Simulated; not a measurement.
The cell of Pd3S is invented: random cell by space group and Wyckoff sites (P3m1, No. 156). Lengths were set from tabulated atomic sizes, so they are only a guess.

```cif
data_structure
_symmetry_space_group_name_H-M 'P3m1'
_symmetry_Int_Tables_number 156
_cell_length_a 4.0886
_cell_length_b 4.0886
_cell_length_c 4.6026
_cell_angle_alpha 90.000
_cell_angle_beta 90.000
_cell_angle_gamma 120.000
_cell_volume 66.63
loop_
_atom_site_label
_atom_site_type_symbol
_atom_site_symmetry_multiplicity
_atom_site_Wyckoff_symbol
_atom_site_fract_x
_atom_site_fract_y
_atom_site_fract_z
_atom_site_occupancy
Pd1 Pd 3 d 0.51795 0.48205 0.38032 1
S1 S 1 a 0.00000 0.00000 0.20761 1
```

The calculation used DFT PBE, scalar-relativistic, plane waves, PAW. Cutoff 420 eV, Gaussian smearing, Γ-centred meshes. Cell and atoms relax first on a coarse mesh and then on a finer one. In between, the cell is made exact in the group found at 0.06 Å. In metals the finer mesh still leaves noise of several meV/atom or more. The steps can't lower the symmetry of their start. No spin polarisation in the relaxation; trial moments died out in a coarse test.

A guess keeps its type if space group and coordination stay and the shape of the cell changes little (axis ratios within about 15 %, angles within 6°); the volume may change.

Problem. Does it keep its structure type, or change into something else?

Solution. It doesn't keep its type. The symmetry goes from P3m1 (No. 156) to P6/mmm (No. 191). The volume per atom shrinks by 1.8 %, from 16.7 to 16.4 Å³. The shortest distance goes from 1.82 Å (Pd–Pd) to 2.64 Å (Pd–S and Pd–Pd). Counting neighbours within 15 % of an atom's shortest distance, the start has Pd 2, S 6 and the end Pd 8, S 8. In detail, at the end Pd is surrounded by 6 Pd at 2.64–2.72 Å and 2 S at 2.64 Å; around S lie 6 Pd at 2.64 Å and 2 S at 2.72 Å.

```cif
data_structure
_symmetry_space_group_name_H-M 'P6/mmm'
_symmetry_Int_Tables_number 191
_cell_length_a 5.2740
_cell_length_b 5.2740
_cell_length_c 2.7170
_cell_angle_alpha 90.000
_cell_angle_beta 90.000
_cell_angle_gamma 120.000
_cell_volume 65.45
loop_
_atom_site_label
_atom_site_type_symbol
_atom_site_symmetry_multiplicity
_atom_site_Wyckoff_symbol
_atom_site_fract_x
_atom_site_fract_y
_atom_site_fract_z
_atom_site_occupancy
Pd1 Pd 3 f 0.50000 0.50000 0.00000 1
S1 S 1 a 0.00000 0.00000 0.00000 1
```

The last run used a 12×12×16 mesh (in the run's order of axes) for its 4-atom cell and Gaussian smearing of 0.10 eV. Symmetry constrained the relaxation, so the result can be a saddle point. Another cell of Pd3S relaxed alike, in Cmcm (a Materials Project cell), lies 0.45 eV/atom lower, so this cell isn't the stable form at this level.

Wall time of the runs, where recorded: PBE single point (3 runs, 4 atoms), 6.6 to 26 s each; PBE cell relaxation (4 runs, 4 to 8 atoms), 14 s to 5.6 min each. They ran on one thread of Intel Xeon Platinum 8259CL (Skylake/Cascade Lake). Launch command: `dft run input.yaml --threads 1 --pin off --max-ram 2560MiB --backend cpu --events-out ev --progress --plain --runs-dir out`. Each time covers all that its run computed. The hosts were shared, so the times are rough. The program was a development build.
